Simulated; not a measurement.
**Structure relaxation of InCl₂**

Theory: DFT PBE, scalar-relativistic, plane waves, PAW. Cutoff 420 eV, Γ-centred k mesh, Gaussian smearing, no spin polarisation in the final step.

This is the end of a relaxation of cell and atoms.

```
In Cl
1.0
     7.72893    0.00000    0.00000
     0.00000   10.43098    0.00000
     0.00000    0.00000   10.27148
In Cl
8 16
Direct
  0.25000 0.00000 0.18013
  0.75000 0.00000 0.81987
  0.25000 0.50000 0.31987
  0.75000 0.50000 0.68013
  0.68962 0.25000 0.25000
  0.31038 0.75000 0.75000
  0.81038 0.75000 0.25000
  0.18962 0.25000 0.75000
  0.99844 0.03919 0.31188
  0.00156 0.96081 0.68812
  0.50156 0.96081 0.31188
  0.50156 0.53919 0.18812
  0.49844 0.03919 0.68812
  0.49844 0.46081 0.81188
  0.99844 0.46081 0.18812
  0.00156 0.53919 0.81188
  0.33582 0.18159 0.05184
  0.66418 0.81841 0.94816
  0.16418 0.81841 0.05184
  0.16418 0.68159 0.44816
  0.83582 0.18159 0.94816
  0.83582 0.31841 0.55184
  0.33582 0.31841 0.44816
  0.66418 0.68159 0.55184
```

Formation energies are uncorrected and refer to the elements' standard structures at the same level (Cl₂ as a molecule).

Problem. What space group does it have?

Solution. Pnna (No. 52). Conventional cell: a = 7.729 Å, b = 10.431 Å, c = 10.271 Å. In on Wyckoff site c (4 atoms of the primitive cell) is coordinated by 4 Cl at 2.40 Å; In on Wyckoff site d (4 atoms of the primitive cell) has 8 Cl at 3.31–3.48 Å; Cl on Wyckoff site e (8 atoms of the primitive cell) has 1 In at 2.40 Å; Cl on Wyckoff site e (8 atoms of the primitive cell) has 1 In at 2.40 Å.

Problem. How far does it lie from the elements in energy?

Solution. -1.066 eV/atom.

Problem. Is it a metal?

Solution. No, the gap on the 4×4×4 mesh is 2.98 eV.

The final run used a 4×4×4 mesh on its 24-atom cell and 0.02 eV smearing.

Cost: 3 runs of about 31 core-minutes in all, on Intel Xeon Platinum 8488C (Sapphire Rapids) (shared hosts).